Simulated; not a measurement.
The system is FeO2.

```
Fe O
1.0
     1.49585    0.86363    4.92114
    -1.49585    0.86363    4.92114
     0.00000   -1.72726    4.92114
Fe O
1 2
Direct
  0.50000 0.50000 0.50000
  0.23208 0.23208 0.23208
  0.76792 0.76792 0.76792
```

The cell comes from a database or a generator and needn't be the stable form of this composition.

Base run:

| Quantity | Value |
| --- | --- |
| Program | unnamed code |
| Functional | PBEsol |
| Potentials or basis | built-in PAW |
| Cutoff | 420 eV (not typed: the program's choice for these potentials) |
| k mesh | 10 × 10 × 10 |
| Occupations | fermi-dirac, width 0.05 eV |
| Spin | collinear spin, program default start |

Its results: pressure -24.6 GPa; largest force 1.637 eV/Å.

Q: The run is repeated on the same cell with these changes: k mesh from 10 × 10 × 10 to 9 × 9 × 9; fixed moment from none to 0 μB. What comes out?

A: Pressure -28.4 GPa; largest force 2.110 eV/Å.

Caveats: the PAW data sets come from PBE, with cores solved anew for the run's functional, which leaves a small shift of forces and pressure; forces of over 1 eV/Å show positions far from the minimum, so gaps and moduli don't describe the material at rest; a cell with one magnetic atom can't hold antiferromagnetic order, which such compounds often take (some runs); the pressure on the cell as given is tens of GPa (some runs); the total moment is fixed, so each spin has its own Fermi level (some runs); the thresholds are loose for stress (some runs).

Of two timed runs behind this (PBEsol single point; inputs of 3 atoms), the shorter took 7.3 s of wall time and the longer 24 s, on 2 threads of Intel Xeon at 2.5 GHz (Skylake/Cascade Lake). Launch command: `dft run input.yaml --threads 2 --pin off --max-ram 5632MiB --backend cpu --events-out ev --progress --plain --runs-dir out`. The hosts were shared with other jobs. The program was a development build.
